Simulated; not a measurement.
A first try at a comparison of functionals at one structure of GaSb, space group I-4m2, using the program, Python API.

`gasb.cif`
```cif
data_GaSb
_cell_length_a 4.206322
_cell_length_b 4.206322
_cell_length_c 4.206322
_cell_angle_alpha 98.22223
_cell_angle_beta 98.22223
_cell_angle_gamma 135.55919
_symmetry_space_group_name_H-M 'P 1'
_symmetry_Int_Tables_number 1
loop_
_symmetry_equiv_pos_as_xyz
'x, y, z'
loop_
_atom_site_label
_atom_site_type_symbol
_atom_site_fract_x
_atom_site_fract_y
_atom_site_fract_z
Ga1 Ga    0.250000    0.750000    0.500000
Sb2 Sb    0.000000    0.000000    0.000000
```

Run as a notebook:

```python
import dft
from ase.io import read
import pandas as pd
```

```python
atoms = read("gasb.cif")
gasb = dft.Crystal.from_ase(atoms)
```

```python
base = gasb.calculation()
base = base.kpoints(8).occupations("fixed")
base = base.basis(21 * dft.Ha)
base = base.band_table()
```

```python
rows = []
for value in ["blyp", "pbesol", "lda"]:
    report = base.functional(value).run().report
    rows.append((value, report["free_energy_ev"] / len(report["lattice"]["sites"]), report["n_iterations"], report["gap_by_band_count_ev"], report["n_kpoints"]))

table = pd.DataFrame(rows, columns=["functional", "F/atom (eV)", "iterations", "gap by band count (eV)", "k-points"])
table.round(5)
```

    RunWarning: iter 1: σ=0 fill of 14 bands saw a band overlap (occupied 12.1145 eV > unoccupied 8.3553 eV) — on an unconverged iterate often a transient of an unconverged empty band; one that stands at the close is told there (band_overlap_at_count); if the run [...]
    RunWarning: a fill by count may have filled part of one level: at k-index 45 the highest filled band, 8.756070 eV, and the lowest empty band, 8.756070 eV, stand 1.030e-13 eV apart, within the solve's uncertainty, 3.162e-4 eV. If they are one level, whatever [...]
    RunWarning: the bands overlap at the fill by count (14 filled at each k-point of a channel): the highest filled level, 12.188579 eV at k-index 4, stands 3.7696 eV over the lowest empty one, 8.418952 eV at k-index 46, so that a fill of the lowest levels lies [...]
      functional  F/atom (eV)  iterations  gap by band count (eV)  k-points
    0       blyp  -5146.60010           7                -3.76963        59
    1     pbesol  -5075.27904           6                -3.83079        59
    2        lda  -5021.01547           7                -3.81789        59

No error stopped it. What is wrong with the input all the same?

The fault: fixed occupations, though the bands overlap at this level of theory. The correction:

```diff
--- before
+++ after
@@
 base = gasb.calculation()
-base = base.kpoints(8).occupations("fixed")
+base = base.kpoints(8).occupations("fermi_dirac", width=0.05)
 base = base.basis(21 * dft.Ha)
-base = base.band_table()
 
@@
     report = base.functional(value).run().report
-    rows.append((value, report["free_energy_ev"] / len(report["lattice"]["sites"]), report["n_iterations"], report["gap_by_band_count_ev"], report["n_kpoints"]))
+    rows.append((value, report["free_energy_ev"] / len(report["lattice"]["sites"]), report["n_iterations"], report["n_kpoints"]))
 
-table = pd.DataFrame(rows, columns=["functional", "F/atom (eV)", "iterations", "gap by band count (eV)", "k-points"])
+table = pd.DataFrame(rows, columns=["functional", "F/atom (eV)", "iterations", "k-points"])
 table.round(5)
```

Run as a notebook:

(earlier cells as before)

```python
base = gasb.calculation()
base = base.kpoints(8).occupations("fermi_dirac", width=0.05)
base = base.basis(21 * dft.Ha)
```

```python
rows = []
for value in ["blyp", "pbesol", "lda"]:
    report = base.functional(value).run().report
    rows.append((value, report["free_energy_ev"] / len(report["lattice"]["sites"]), report["n_iterations"], report["n_kpoints"]))

table = pd.DataFrame(rows, columns=["functional", "F/atom (eV)", "iterations", "k-points"])
table.round(5)
```

      functional  F/atom (eV)  iterations  k-points
    0       blyp  -5146.93452           8        59
    1     pbesol  -5075.62727           6        59
    2        lda  -5021.35801           6        59

BLYP can be off by several per cent in the lattices of metals, and by several GPa in the pressure at a fixed cell. For a metal this k-point mesh is coarse: on a finer one energies can move by several to tens of meV an atom and pressures by half a GPa or more, differences at one mesh by less. The structure comes from a database of computed cells and needn't be a stable or known phase. Total energies of different functionals can't be compared; pressures, moments and gaps at this one structure can. Timing: 20 s on 1 thread of Arm Neoverse V1, on a shared host, peak memory 0.54 GiB.
